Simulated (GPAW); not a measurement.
Set up this calculation in GPAW 26.7.0, as an ASE script.

```yaml
Task: relaxation of cell and atoms
Functional: PBEsol
Dispersion: D3(BJ)
Potentials_or_basis: PAW data sets generated in the run's folder for this functional
Cutoff: 600 eV
Basis: pw
k_mesh: 5 × 5 × 3
Occupations: fermi-dirac, width 0.05 eV
Spin: no spin polarisation
Maxiter: 150
Optimizer: BFGS
Fmax: 0.02 eV/Å
Max_steps: 60
Convergence: density=1e-05 forces=0.0001
```

Crystal: SnAu (Yuanjiangite).

```
Au Sn
1.0
     4.31400    0.00000    0.00000
    -2.15700    3.73603    0.00000
     0.00000    0.00000    5.51200
Au Sn
2 2
Direct
  0.00000 0.00000 0.50000
  0.00000 0.00000 0.00000
  0.66667 0.33333 0.75000
  0.33333 0.66667 0.25000
```

The input as run:

run.py

```python
from ase import Atoms
from ase.calculators.mixing import SumCalculator
from ase.filters import FrechetCellFilter
from ase.io import write
from ase.optimize import BFGS
from dftd3.ase import DFTD3
from gpaw import GPAW, PW, setup_paths

setup_paths.insert(0, '.')

atoms = Atoms(['Au', 'Au', 'Sn', 'Sn'],
              cell=[[4.314, 0.0, 0.0],
                    [-2.157, 3.7360335919, 0.0],
                    [0.0, 0.0, 5.512]],
              scaled_positions=[[0.0, 0.0, 0.5],
                                [0.0, 0.0, 0.0],
                                [0.6666666667, 0.3333333333, 0.75],
                                [0.3333333333, 0.6666666667, 0.25]],
              pbc=True)

calc = GPAW(mode=PW(600),
            xc='PBEsol',
            kpts={'size': (5, 5, 3), 'gamma': True},
            occupations={'name': 'fermi-dirac', 'width': 0.05},
            nbands=43,
            convergence={'density': 1e-05, 'forces': 0.0001},
            maxiter=150,
            txt='gpaw.txt')
atoms.calc = SumCalculator([calc, DFTD3(method='pbesol', damping='d3bj')])
opt = BFGS(FrechetCellFilter(atoms), trajectory='relax.traj', logfile='-')
done = opt.run(fmax=0.02, steps=60)
calc.write('gs.gpw')
write('result.traj', atoms)
print('Converged:', done)
print('Cell:', atoms.cell.cellpar().round(4))
print('Volume:', round(atoms.get_volume(), 4))
print(atoms.get_scaled_positions().round(5))
```

Potentials or basis: PAW data sets generated in the run's folder for this functional, pw.

The run is started by

```sh
$ gpaw-setup -f PBEsol Au Sn
$ OMP_NUM_THREADS=1 python run.py
```

Results of the run:

```yaml
Relaxed_volume: 21.87 Å³/atom
Relaxed_cell: a = 4.289 Å, b = 4.289 Å, c = 5.491 Å, α = 90.00°, β = 90.00°, γ = 120.00°
Space_group_after_relaxing_to_0.05_Å: P6_3/mmc (No. 194)
Energy_gained_by_relaxing: 1.6 meV/atom
Ionic_steps: 5
Pressure_after_relaxing: -0.1 GPa
Band_gap_on_the_k_mesh: none (metal or under the smearing width)
Dispersion_energy_per_atom: -0.488 eV
```

Caveat: the k mesh is coarse (spacing up to 0.38 Å⁻¹), so the values aren't converged; with these Cu and Au data sets, volumes or pressures lay over 1.5 % or 2 GPa off other programs in two to four cells of ten; the real-space grid changes only in steps as the cell moves; pairwise dispersion overbinds metals, which lowers pressure and volume.

Run time: 2.3 min on 1 thread of Arm Neoverse V1 (shared host), peak memory 0.25 GiB.
